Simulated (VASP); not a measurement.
Crystal: ZnGa2S4.

```
CELL_PARAMETERS angstrom
-2.65450 2.65450 5.20773
2.65450 -2.65450 5.20773
2.65450 2.65450 -5.20773
ATOMIC_POSITIONS crystal
Ga 0.75000 0.25000 0.50000
Ga 0.00000 0.00000 0.00000
Zn 0.25000 0.75000 0.50000
S 0.13066 0.62099 0.99146
S 0.86079 0.86934 0.49033
S 0.62953 0.13920 0.00854
S 0.37901 0.37047 0.50967
```

The cell is a database's computed one.

| Item | Value |
| --- | --- |
| Program | VASP 6.6.1 |
| Task | single point |
| Functional | PBE |
| Potentials or basis | VASP PAW PBE potentials, release 64 (Ga_d, Zn, S) |
| Cutoff | 520 eV |
| k mesh | 7 × 7 × 7 |
| Occupations | fermi-dirac, width 0.05 eV |
| Spin | no spin polarisation |

On this cell: pressure 2.3 GPa; largest force 0.200 eV/Å; band gap on the k mesh 2.42 eV, direct.

The same run follows on a disturbed copy (atoms moved at random, drawn with an rms of 0.05 Å):

```
Ga Zn S
1.0
    -2.65450    2.65450    5.20773
     2.65450   -2.65450    5.20773
     2.65450    2.65450   -5.20773
Ga Zn S
2 1 4
Direct
  0.75279 0.25337 0.50878
  0.99922 0.00830 0.00038
  0.24560 0.75841 0.50279
  0.13346 0.62314 0.98930
  0.86111 0.87018 0.48206
  0.62799 0.13924 0.01500
  0.38673 0.37564 0.52557
```

Q: What does the disturbed cell give?

A: The energy moves by +7.3 meV/atom; pressure 2.0 GPa; largest force 0.748 eV/Å; band gap on the k mesh 2.35 eV, direct.

Forces in eV/Å, atoms in the order of the input:
```
Ga   0.158 -0.135  0.265
Ga  -0.082  0.127 -0.146
Zn  -0.423  0.258  0.188
S    0.142  0.179  0.007
S    0.155  0.087 -0.727
S   -0.052 -0.157  0.470
S    0.101 -0.358 -0.058
```

Stress tensor (GPa, compression positive):
```
 1.77 -0.50  0.11
-0.50  2.01  0.27
 0.11  0.27  2.16
```

Caveats: an odd mesh through Γ misses points on the zone boundary, where band edges often lie.

Of two timed runs behind this (PBE single point; inputs of 7 atoms), the shorter needed 5.7 min of wall time and the longer 23 min, on one MPI rank of Intel Xeon Platinum 8375C (Ice Lake). Launch command: `mpirun -np 1 vasp_std > vasp.out`. The hosts were shared, so the times are rough.
